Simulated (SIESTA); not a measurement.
**TiRh under changes of volume**

One of the cells (14.955 Å³/atom); the others are scaled copies at fixed shape and fractional positions:

```
Rh Ti
1.0
     2.98800    0.00000    0.00000
     0.00000    2.98800    0.00000
     0.00000    0.00000    3.35000
Rh Ti
1 1
Direct
  0.00000 0.00000 0.00000
  0.50000 0.50000 0.50000
```

```yaml
Program: SIESTA 5.4.2
Functional: LDA
Potentials_or_basis: PseudoDojo 0.4 standard (LDA files)
Basis: DZP (energy shift 0.003 Ry; two zetas on semicore shells)
Grid_cutoff: 800 Ry
Energy_shift: 0.003 Ry
k_mesh: 9 × 9 × 8
Occupations: fermi-dirac, width 0.05 eV
Spin: no spin polarisation
```

```tsv
volume (Å³/atom)	energy over the lowest point (meV/atom)	pressure (GPa)
14.057	0.00	1.8
14.356	1.30	-3.0
14.656	10.96	-7.2
14.955	?	?
15.254	51.70	-14.3
15.553	81.22	-17.2
15.852	116.01	-19.8
```

Task: What does the run at 14.955 Å³/atom give?

Result: Energy over the lowest point 27.99 meV/atom; pressure -10.9 GPa.

Worked out: A Birch-Murnaghan fit of order 3 (a polynomial in V^(-2/3)) to the other rows has its minimum at 14.16 Å³/atom with B0 = V·E''(V) = 228 GPa and B' = 4.5 at fixed shape and positions, which overstates the stiffness. It gives 28.03 meV/atom at 14.955 Å³/atom, against the run's 27.99, and -dE/dV = -11.0 GPa, against -10.9.

Energies are extrapolated to zero smearing.

Caveats: the basis of atomic orbitals isn't converged, which shifts pressures, moduli and gaps.

Timing: 7 timed runs behind this (LDA single point; inputs of 2 atoms) needed 81 s to 1.7 min of wall time each (median 89 s), on one thread of Arm Neoverse V1. Launch command of the longest: `siesta < TiRh.fdf > TiRh.out 2>&1`. The hosts were shared, so the times are rough.
